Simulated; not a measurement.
The system is GaP.

```xyz
4
Lattice="3.8417 0.0000 0.0000 -1.9209 3.3270 0.0000 0.0000 0.0000 6.3329" Properties=species:S:1:pos:R:3 pbc="T T T"
Ga    0.0000    2.2180    0.0003
Ga    1.9209    1.1090    3.1668
P     0.0000    2.2180    2.3682
P     1.9209    1.1090    5.5346
```

Measurements of this composition are mostly on another form, of space group No. 216.

Base run:

- Program: an electronic-structure code
- Functional: r2SCAN
- Potentials or basis: all-electron LAPW, scalar-relativistic
- Cutoff: 254 eV (chosen from the basis error)
- Basis error allowed: 0.002 eV/atom
- k mesh: 8 × 8 × 4
- Occupations: fermi-dirac, width 0.05 eV
- Spin: no spin polarisation

Its results: band gap on the k mesh 1.74 eV, direct; pressure 0.1 GPa.

Task: The run is repeated on the same cell with these changes: functional from r2SCAN to LDA. What comes out?

Result: Band gap on the k mesh 1.19 eV, direct; pressure -2.7 GPa.

r2SCAN gives the wider gap, since meta-GGAs in the generalised Kohn-Sham scheme recover part of the derivative discontinuity.

Wall-clock times with 4 atoms in the input: LDA band structure, 25 s; r2SCAN band structure, 31 s. They ran on 2 threads of Intel Xeon Platinum 8488C (Sapphire Rapids). This isn't a like-for-like benchmark. The hosts were shared with other jobs. The program was a development build.
